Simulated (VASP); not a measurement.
Here is a VASP 6.6.1 calculation.

File INCAR:

```
SYSTEM = LiVS2
PREC = Accurate
ENCUT = 520
EDIFF = 1E-7
ISMEAR = 0
SIGMA = 0.1
LREAL = .FALSE.
LASPH = .TRUE.
NELM = 150
ALGO = Fast
ISIF = 2
LWAVE = .FALSE.
LCHARG = .FALSE.
ISPIN = 2
MAGMOM = 0 0 2 -2 0 0 0 0
LORBIT = 11
LMAXMIX = 4
GGA = PS
NBANDS = 42
```

The input KPOINTS:

```
regular mesh
0
G
  6 6 2
  0 0 0
```

POSCAR

```
LiVS2
1.0
    3.3803000000      0.0000000000      0.0000000000
   -1.6901500000      2.9274256720      0.0000000000
    0.0000000000      0.0000000000     12.2762000000
Li V S
2 2 4
Direct
    0.0000000000      0.0000000000      0.2500000000
    0.0000000000      0.0000000000      0.7500000000
    0.0000000000      0.0000000000      0.0000000000
    0.0000000000      0.0000000000      0.5000000000
    0.3333333330      0.6666666670      0.1175000000
    0.6666666670      0.3333333330      0.3825000000
    0.3333333330      0.6666666670      0.6175000000
    0.6666666670      0.3333333330      0.8825000000
```

Potentials or basis: VASP PAW PBE potentials, release 64 (Li_sv, V_sv, S).

Launch:

```console
$ cat potpaw_PBE.64/Li_sv/POTCAR potpaw_PBE.64/V_sv/POTCAR potpaw_PBE.64/S/POTCAR > POTCAR
$ mpirun -np 1 vasp_std > vasp.out
```

Question: Estimate the band gap on the k mesh.

Answer: None (metal or under the smearing width).

Question: Predict the site moments.

Answer: Li +0.00; V +1.27, -1.27; S -0.01, +0.01 μB.

Forces in eV/Å, atoms in the order of the input:
```
Li   0.000  0.000  0.000
Li   0.000  0.000  0.000
V    0.000  0.000  0.000
V    0.000  0.000  0.000
S    0.000  0.000 -0.472
S    0.000  0.000  0.472
S    0.000  0.000 -0.472
S    0.000  0.000  0.472
```

Caveat: the PAW data sets were made with another functional, which shifts forces and pressure a little. With open d or f shells a metallic result of PBEsol can be an artefact of self-interaction; +U or a hybrid may open a gap.

Timing: the PBEsol single point behind this (8 atoms in its input) needed 5.5 min of wall time on one MPI rank of Intel Xeon Platinum 8488C (Sapphire Rapids). The host was shared with other jobs.
